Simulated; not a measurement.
**Ta2O5: Quadrupolar parameters**

The cell is an entry of the Crystallography Open Database (COD) whose atoms were relaxed with PBE, the cell held.

Space group C2/c (No. 15); a = 12.7853, b = 4.8537, c = 5.5276 Å, β = 104.26°.

```
site  Wyckoff  site symmetry       x       y       z
  Ta       8f              1  0.6396  0.7455  0.2629
  O5       4e              2  0.5000  0.5941  0.2500
  O7       8f              1  0.3919  0.0571  0.0314
 O11       8f              1  0.7947  0.9272  0.3719
```

One atom of each set is listed; the run and its k-mesh use a cell of 14 atoms with edges of 6.84, 6.84, 5.53 Å.

The numbers come from a DFT calculation (PBE, plane waves and PAW (field gradients read without the response of the frozen cores, which leaves them typically 4 to 6 % off), scalar-relativistic, 420 eV cutoff, Γ-centred 4×4×4 k-points, Fermi–Dirac smearing 0.02 eV).

V_zz is the principal component of the electric field gradient with the largest magnitude, η = (V_xx − V_yy)/V_zz and C_Q = eQV_zz/h.

181Ta: I = 7/2, Q = 3170 mb; 17O: I = 5/2, Q = -25.58 mb. Quadrupole moments are those of Pyykkö's year-2017 table.

Question: Which values are expected at the nuclei?

Answer: 

```tsv
site	atoms	first shell	V_zz (10²¹ V/m²)	η	C_Q (MHz)
Ta	4	6 O at 1.84–2.16 Å	10.43	0.61	800
O5	2	2 Ta at 1.92 Å, angle 135°	2.00	0.64	-1.24
O7	4	2 Ta at 1.84–1.99 Å, angle 150°	1.77	0.43	-1.09
O11	4	3 Ta at 1.99–2.16 Å	-4.01	0.45	2.48
```

At O7 V_zz points along the longer of its two bonds, to Ta (within 6°). At O11 V_zz stands upright on the plane through its three neighbours (within 8°).

At this cell the PBE pressure is 5 GPa, so with PBE the cell would grow if it were relaxed. Without spin–orbit coupling the gradients at and beside Ta can be off by some per cent, at some sites by more.

The run behind this (14 atoms in its input) took 71 s (wall time) on one thread of Intel Xeon 6975P-C (Granite Rapids), with a peak memory of 0.61 GiB. Command: `dft run input.yaml --threads 1 --pin off --max-ram 3072MiB --backend cpu --events-out ev --progress --plain --runs-dir out`. The host was shared, and the program was a development build.
